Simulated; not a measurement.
# FeAgO2 (R-3m): how the settings move a single-point run

Question: which choices in the input matter for FeAgO2 (R-3m)?

Program: an electronic-structure code. Level of theory: reference: DFT PBEsol+U, scalar-relativistic, plane waves, PAW. These are calculated values, not measurements.

4 further runs of the same task are left out: 3 that didn't finish, 1 set aside as unsound or not needed.

## Step 1: The structure to begin with

The structure is trigonal, space group R-3m (No. 166). Conventional cell: a = 3.039 Å, b = 3.039 Å, c = 18.590 Å, α = 90.00°, β = 90.00°, γ = 120.00°. Around Fe (site symmetry -3m) lie 6 O at 2.04 Å. Ag (site symmetry -3m) is surrounded by 2 O at 2.07 Å. O (site symmetry 3m) has 3 Fe at 2.04 Å and 1 Ag at 2.07 Å as nearest neighbours.

Structure file:

```cif
data_structure
_symmetry_space_group_name_H-M 'P 1'
_symmetry_Int_Tables_number 1
_cell_length_a 6.4403
_cell_length_b 6.4403
_cell_length_c 6.4403
_cell_angle_alpha 27.295
_cell_angle_beta 27.295
_cell_angle_gamma 27.295
_cell_volume 49.57
loop_
_atom_site_label
_atom_site_type_symbol
_atom_site_fract_x
_atom_site_fract_y
_atom_site_fract_z
_atom_site_occupancy
Fe1 Fe 0.50000 0.50000 0.50000 1
Ag1 Ag 0.00000 0.00000 0.00000 1
O1 O 0.11120 0.11120 0.11120 1
O2 O 0.88880 0.88880 0.88880 1
```

## Step 2: Reference

Input file input.yaml:

```yaml
crystal:
  lattice:
    - [1.5195507533, 0.8773130365, 6.1966711339]
    - [-1.5195507533, 0.8773130365, 6.1966711339]
    - [0.0, -1.754626073, 6.1966711339]
  atoms:
    - { symbol: Fe, position: [0.5, 0.5, 0.5], spin: 5.0 }
    - { symbol: Ag, position: [0.0, 0.0, 0.0] }
    - { symbol: O, position: [0.1112, 0.1112, 0.1112] }
    - { symbol: O, position: [0.8888, 0.8888, 0.8888] }
basis:
  ecutwfc: 420
  ecutrho_ratio: 4
kpoints:
  mp_grid: { grid: [12, 12, 12] }
hamiltonian:
  xc: pbesol
  hubbard: { sites: [{ species: Fe, l: d, u_eff: 2.0 }] }
scf:
  occupations: { method: gaussian, width: 0.05 }
  lower_state_search: "off"
output:
  forces: true
  stress: true
  eigenvalues: true
  populations: true
  hubbard: { sites: [{ species: Fe, l: d }] }
magnetization:
  spin_polarized: true
checkpoint:
  read: start.run
  write: ck
  compress: false
  write_wavefunctions: false
  write_every: 100000
```

Command:

```sh
$ dft run input.yaml --threads 4 --pin off --max-ram 9216MiB --backend cpu --events-out ev --progress --plain --runs-dir out
```

## Step 3: Variant: mp_grid.grid [10, 10, 10], occupations.method tetrahedron, dr2_threshold 0.0001, width left out, lower_state_search left out

Input file input.yaml:

```yaml
crystal:
  lattice:
    - [1.51955075333, 0.8773130364825, 6.1966711339]
    - [-1.51955075333, 0.8773130364825, 6.1966711339]
    - [0.0, -1.754626072965, 6.1966711339]
  atoms:
    - { symbol: Fe, position: [0.5, 0.5, 0.5], spin: 5.0 }
    - { symbol: Ag, position: [0.0, 0.0, 0.0] }
    - { symbol: O, position: [0.1112, 0.1112, 0.1112] }
    - { symbol: O, position: [0.8888, 0.8888, 0.8888] }
basis:
  ecutwfc: 420
  ecutrho_ratio: 4
kpoints:
  mp_grid: { grid: [10, 10, 10] }
hamiltonian:
  xc: pbesol
  hubbard: { sites: [{ species: Fe, l: d, u_eff: 2.0 }] }
scf:
  occupations: { method: tetrahedron }
  convergence: { dr2_threshold: 0.0001 }
output:
  forces: true
  stress: true
  write_density: true
  write_potential: true
  elf: true
  volumetric_format: npy
magnetization:
  spin_polarized: true
```

## Step 4: Changed: mixing.algorithm anderson, mixing.beta 0.2, mixing.ndim 16, lower_state_search left out

Input file input.yaml:

```yaml
crystal:
  lattice:
    - [1.51955075333, 0.8773130364825, 6.1966711339]
    - [-1.51955075333, 0.8773130364825, 6.1966711339]
    - [0.0, -1.754626072965, 6.1966711339]
  atoms:
    - { symbol: Fe, position: [0.5, 0.5, 0.5], spin: 5.0 }
    - { symbol: Ag, position: [0.0, 0.0, 0.0] }
    - { symbol: O, position: [0.1112, 0.1112, 0.1112] }
    - { symbol: O, position: [0.8888, 0.8888, 0.8888] }
basis:
  ecutwfc: 420
  ecutrho_ratio: 4
kpoints:
  mp_grid: { grid: [12, 12, 12] }
hamiltonian:
  xc: pbesol
  hubbard: { sites: [{ species: Fe, l: d, u_eff: 2.0 }] }
scf:
  occupations: { method: gaussian, width: 0.05 }
  mixing: { algorithm: anderson, beta: 0.2, ndim: 16 }
output:
  forces: true
  stress: true
magnetization:
  spin_polarized: true
```

Before running it: what results should come out? Wanted: for each run, ending; energy change; pressure; gap; abs. moment; force.

**Answer**, as computed:

| run | ending | energy change | pressure (GPa) | gap (eV) | abs. moment (μB) | force (eV/Å) | cycles | time |
| --- | --- | --- | --- | --- | --- | --- | --- | --- |
| reference | converged | 0 | -1.0 | 0.35 | 5.00 | 0.09 | - | 8.6 s |
| 1: mp_grid.grid [10, 10, 10], occupations.method tetrahedron, dr2_threshold 0.0001, width left out, lower_state_search left out | converged | 0.0 meV/atom (σ→0) | -1.0 | 0.34 | 5.00 | 0.09 | 13 | 8.6 s |
| 2: mixing.algorithm anderson, mixing.beta 0.2, mixing.ndim 16, lower_state_search left out | converged | 0.0 meV/atom | -1.0 | 0.35 | 5.00 | 0.09 | 15 | 11 s |

Times don't compare one to one where runs were asked for different outputs or read a saved state (see the inputs); cycles may leave out searches for a lower state.

Residual by cycle in the longest SCF loop of each run; runs are numbered as in the table. The quantity is the density residual dr2, in eV.

| cycle | reference | run 1 | run 2 |
| --- | --- | --- | --- |
| 1 | 2.4e-4 | 2.67 | 2.71 |
| 2 | 9.9e-5 | 1.41 | 1.7 |
| 4 | 1.5e-6 | 0.163 | 0.0818 |
| 5 | 1.2e-7 | 0.0368 | 0.00773 |
| 6 | 2.5e-7 | 0.0152 | 0.00272 |
| 7 | 2.6e-9 | 0.00212 | 0.00101 |
| 9 | - | 2.9e-4 | 1.1e-4 |
| 10 | - | 8.1e-5 | 3.7e-5 |
| 11 | - | 1.2e-4 | 9.4e-6 |
| 12 | - | 1.9e-4 | 1.2e-6 |
| 14 | - | - | 1.9e-8 |
| 15 | - | - | 4.9e-9 |

What this shows: Of the converged runs whose energies compare with the reference's, none moves it noticeably.

Time and hardware: 3 timed runs behind this (inputs of 4 atoms) took 8.6 to 11 s of wall time each, on 4 threads of Arm Neoverse V2. Among them: PBEsol+U single point, 8.6 s. The hosts were shared with other jobs. The program was a development build.
